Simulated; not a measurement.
Input and command of a plane-wave DFT calculation:

```yaml
crystal:
  lattice:
    - [6.7759687039, -1.9135802269, -0.2050543836]
    - [6.6451055039, 1.3681743869, -0.232633803]
    - [-1.6733638977, -0.0105251715, 8.3189239577]
  atoms:
    - { symbol: Hf, position: [0.9856009328, 0.9569236576, 0.1888513561] }
    - { symbol: Hf, position: [0.3940316207, 0.3675490037, 0.5311462627] }
    - { symbol: Hf, position: [0.3482588416, 0.2535095156, 0.8668598751] }
    - { symbol: Hf, position: [0.6872408394, 0.6784071872, 0.1557596339] }
    - { symbol: Hf, position: [0.6743870186, 0.5834034571, 0.4706926987] }
    - { symbol: Hf, position: [0.0443279282, 0.0151187999, 0.7872361343] }
    - { symbol: "N", position: [0.4939840394, 0.4358469925, 0.3524054773] }
    - { symbol: "N", position: [0.7486835402, 0.8739930237, 0.0469161632] }
    - { symbol: "N", position: [0.8143276783, 0.9429077528, 0.7214180749] }
    - { symbol: "N", position: [0.2192843229, 0.1884918618, 0.6288138523] }
    - { symbol: "N", position: [0.1768079739, 0.0793382497, 0.2414244807] }
    - { symbol: "N", position: [0.2487853724, 0.1696676372, 0.9800896245] }
    - { symbol: O, position: [0.7426736524, 0.8257283232, 0.3846201265] }
    - { symbol: O, position: [0.5051057254, 0.547647861, 0.6672401602] }
    - { symbol: O, position: [0.4165013832, 0.5814675463, 0.9765268402] }
basis:
  ecutwfc: 420
kpoints:
  mp_grid: { grid: [8, 8, 4] }
hamiltonian:
  xc: pbesol
scf:
  occupations: { method: gaussian, width: 0.02 }
output:
  forces: true
  stress: true
  eigenvalues: true
```

```bash
dft run input.yaml --threads 4 --pin off --max-ram 7168MiB --backend cpu --events-out ev --progress --plain --runs-dir out
```

Processor: Arm Neoverse V1, 4 threads, on a host shared with other jobs.

**Question.** Estimate time, memory and problem size.

**Answer.** About 2.1 min on 4 threads of Arm Neoverse V1, with other jobs on the host, peak memory 2.1 GiB. It solves 123 bands at 132 k points (the mesh reduced by the symmetry that the task leaves, which can be less than the crystal's) with about 3553 plane waves, in 11 SCF iterations.
